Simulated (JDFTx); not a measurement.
TaC:

```
CELL_PARAMETERS angstrom
0.00000 2.22300 2.22300
2.22300 0.00000 2.22300
2.22300 2.22300 0.00000
ATOMIC_POSITIONS crystal
Ta 0.00000 0.00000 0.00000
C 0.50000 0.50000 0.50000
```

| Item | Value |
| --- | --- |
| Program | JDFTx 1.7.0 (patched build) |
| Task | relaxation of cell and atoms |
| Functional | PBE |
| Potentials or basis | PseudoDojo-SR-PBE-0.5-standard |
| Cutoff | 1116 eV |
| Density cutoff | 8925 eV |
| k mesh | 10 × 10 × 10 |
| Occupations | fermi-dirac, width 0.05 eV |
| Spin | no spin polarisation |

At the start: pressure 6.4 GPa; volume 10.99 Å³/atom.

Task: How do energy, volume and symmetry change on relaxing?

Result: Over 6 steps the energy falls by 4.1 meV/atom and the volume is 11.20 Å³/atom (+1.9 %); space group Fm-3m (No. 225, to 0.05 Å).

Step by step:
| step | energy change (eV) | largest force (eV/Å) | pressure (GPa) | volume (Å³) |
| --- | --- | --- | --- | --- |
| 1 | 0.0000 | 0.0000 | 6.39 | 21.97 |
| 2 | -0.0027 | 0.0000 | 5.19 | 22.05 |
| 3 | -0.0082 | 0.0000 | 0.28 | 22.37 |
| 4 | -0.0082 | 0.0000 | 0.02 | 22.39 |
| 5 | -0.0082 | 0.0000 | 0.00 | 22.39 |
| 6 | -0.0082 | 0.0000 | 0.00 | 22.39 |

Final structure:
```
Ta C
1.0
     0.00000    2.23705    2.23705
     2.23705    0.00000    2.23705
     2.23705    2.23705    0.00000
Ta C
1 1
Direct
  0.00000 0.00000 0.00000
  0.50000 0.50000 0.50000
```

The PBE cell relaxation behind this (2 atoms in its input) took 2 min of wall time on one thread of AMD EPYC 9R14 (Zen 4). The command was `jdftx -c 1 -i TaC.in -o TaC.out`. The host was shared with other jobs, which can slow a run.
